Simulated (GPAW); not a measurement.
Crystal: Al2O3.

```
Al O
1.0
     2.39880    1.38495    4.46271
    -2.39880    1.38495    4.46271
     0.00000   -2.76990    4.46271
Al O
4 6
Direct
  0.69320 0.69320 0.69320
  0.30680 0.30680 0.30680
  0.50000 0.50000 0.50000
  0.00000 0.00000 0.00000
  0.10797 0.39604 0.72036
  0.27964 0.89203 0.60396
  0.60396 0.27964 0.89203
  0.39604 0.72036 0.10797
  0.72036 0.10797 0.39604
  0.89203 0.60396 0.27964
```

Measurements of this composition are mostly on another form, of space group No. 167.

Base run:

```yaml
Program: GPAW 26.7.0
Functional: revPBE
Potentials_or_basis: the program's PAW data sets (release 1.2.1) made for this functional
Cutoff: 800 eV
Basis: pw
k_mesh: 5 × 5 × 5
Occupations: fermi-dirac, width 0.05 eV
Spin: no spin polarisation
```

Its results: band gap on the k mesh 6.18 eV, indirect (least direct gap 6.19 eV); pressure 14.2 GPa; largest force 0.423 eV/Å.

The run is repeated on the same cell with these changes: functional from revPBE to RPBE. What comes out?

Band gap on the k mesh 6.21 eV, indirect (least direct gap 6.22 eV); pressure 15.4 GPa; largest force 0.452 eV/Å.

Wall time of the runs with 10 atoms in the input: revPBE band structure, 5.1 min; RPBE band structure, 5.1 min. They ran on one thread of Arm Neoverse V2. The times give a sense of scale, and aren't a controlled comparison. The hosts were shared, so the times are rough.
